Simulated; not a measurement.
input.yaml

```yaml
crystal:
  lattice:
    - [2.9652814046, 0.029087501, 0.1016741709]
    - [-1.4574501876, 2.5825449412, 0.1016786447]
    - [0.1627007909, 0.281814303, 5.0432078593]
  atoms:
    - { symbol: Ag, position: [0.0196701022, -0.0196701022, 0.5] }
    - { symbol: Au, position: [0.6469965678, 0.3530034322, 0.0] }
basis:
  ecutwfc: 420
kpoints:
  mp_grid: { grid: [14, 14, 8] }
hamiltonian:
  xc: pbesol
scf:
  occupations: { method: gaussian, width: 0.1 }
output:
  forces: true
  stress: true
  eigenvalues: true
```

It can be run as
```bash
dft run input.yaml --threads 1 --pin off --backend cpu --events-out ev --progress --plain --runs-dir out  # memory cap (--max-ram) not shown
```

Method: DFT PBEsol, scalar-relativistic, plane waves, PAW.

Part of what the program printed, abridged (iterations and final results):

```
SCF iter   1: F=—  HF=-20529.130810 eV  |F-HF|=—  |Δ(HF+E_count)|=         —  Δρ=8.42e-3  dr2=2.68e-2  ethr=1.77e-3  ⟨swp⟩=4.6  Hψ=36460  notcnv=0
SCF iter   2: F=—  HF=-20529.124742 eV  |F-HF|=—  |Δ(HF+E_count)|=   6.07e-3  Δρ=2.50e-3  dr2=2.23e-3  ethr=7.05e-5  ⟨swp⟩=2.7  Hψ=19348  notcnv=0
SCF iter   3: F=—  HF=-20529.124168 eV  |F-HF|=—  |Δ(HF+E_count)|=   5.74e-4  Δρ=1.01e-3  dr2=2.50e-4  ethr=5.86e-6  ⟨swp⟩=2.4  Hψ=13434  notcnv=0
SCF iter   4: F=—  HF=-20529.124142 eV  |F-HF|=—  |Δ(HF+E_count)|=   2.63e-5  Δρ=2.20e-4  dr2=1.34e-5  ethr=6.58e-7  ⟨swp⟩=2.8  Hψ=18818  notcnv=0
SCF iter   5: F=—  HF=-20529.124143 eV  |F-HF|=—  |Δ(HF+E_count)|=   9.26e-7  Δρ=6.48e-5  dr2=1.57e-6  ethr=3.52e-8  ⟨swp⟩=2.0  Hψ=17481  notcnv=0
SCF iter   6: F=—  HF=-20529.124143 eV  |F-HF|=—  |Δ(HF+E_count)|=   1.40e-7  Δρ=1.77e-5  dr2=2.15e-7  ethr=4.13e-9  ⟨swp⟩=2.0  Hψ=14409  notcnv=0
SCF iter   7: F=-20529.124143 eV  HF=-20529.124143 eV  |F-HF|=1.35e-8  |Δ(HF+E_count)|=   4.06e-8  Δρ=5.60e-6  dr2=1.86e-8  ethr=2.63e-10  ⟨swp⟩=4.6  Hψ=33885  notcnv=0
SCF 1 converged in 7 iterations: F = -20529.124143 eV  dr2 = 1.86e-8
SCF converged after 7 iterations
Free energy (F): -20529.124143 eV
Harris-Foulkes:  -20529.124143 eV  (|F-HF|=1.35e-8)
Internal energy: -20529.119973 eV  (E = F + TS)
E sigma→0 (E₀):  -20529.122058 eV
Entropy (-TS):   -0.004170 eV (-2.085 meV/atom)
Fermi energy:    15.832315 eV
--- Per-component energies (eV) ---
  E_band       = -544.314829
  E_kinetic    = 1128.452829
  E_local      = -4293.216295  (includes V_loc(G=0)·N_el)
  E_nonlocal   = 161.010543
  E_hartree    = 1870.591304
  E_xc         = -407.929974
  E_vxc        = -505.826061  (∫ρ·V_xc dr)
  E_paw        = -13400.870757  (= ΣΔE_a)
  E_vpaw       = -775.911301  (= ΣTr[D̂ρ^β])
  E_aug_tail   = 0.001651  (compensation charges beyond the density's cutoff)
  E_ewald      = -5587.791493
  E_core_change = 0.632218  (= ΣΔE_core)
  E_smearing   = -0.004170  (= −TS)
--- Forces (eV/Å), atoms counted from 1 ---
  atom   1  Ag    -0.08524714     0.04921746     0.00000000
  atom   2  Au     0.08524738    -0.04921760     0.00000000
--- Stress (GPa, compression-positive) ---
      -12.751574       0.113470      -1.168336
        0.113470     -12.620550      -2.023617
       -1.168336      -2.023617     -11.668965
  P = ⅓ Tr σ = -12.3470 GPa (-123.470 kbar)
--- Band table (eV; the first three rows and the last of 429) ---
  k-point 0: bands = ["-89.2622", "-75.6694", "-40.6717", "-40.5916", "-40.5907", "-39.1661", "-39.1347", "-39.1329", "7.8665", "9.9896", "11.1971", "11.5220", "11.7451", "11.8957", "12.0802", "12.4228", "12.5093", "13.2971", "13.4917", "15.3735", "18.3265", "30.6276", "31.7099"]
  k-point 1: bands = ["-89.2622", "-75.6694", "-40.6713", "-40.5916", "-40.5907", "-39.1666", "-39.1347", "-39.1329", "7.9648", "10.0025", "11.1734", "11.5469", "11.7282", "11.8952", "12.0561", "12.4041", "12.5592", "13.3128", "13.4701", "14.6147", "19.2966", "30.4718", "31.3918"]
  k-point 2: bands = ["-89.2622", "-75.6694", "-40.6703", "-40.5916", "-40.5907", "-39.1676", "-39.1346", "-39.1330", "8.2367", "10.0313", "11.1455", "11.5823", "11.6930", "11.8761", "12.0041", "12.4143", "12.6356", "13.2731", "13.3418", "13.5510", "21.1540", "29.6322", "30.8095"]
  k-point 428: bands = ["-89.2572", "-75.6618", "-40.7094", "-40.6596", "-40.6192", "-39.2239", "-39.1737", "-39.1422", "10.0633", "10.3002", "10.8350", "10.8365", "12.1803", "12.6951", "12.7900", "13.0681", "13.2274", "14.1604", "16.9140", "17.1365", "18.8046", "20.0140", "27.6815"]
```

The run converged.

Spin–orbit coupling is left out, which can shift energies with elements as heavy as these.

Run time: the PBEsol single point behind this (2 atoms in its input) needed 13 s (wall time) on one thread (processor not recorded). The program was a development build.
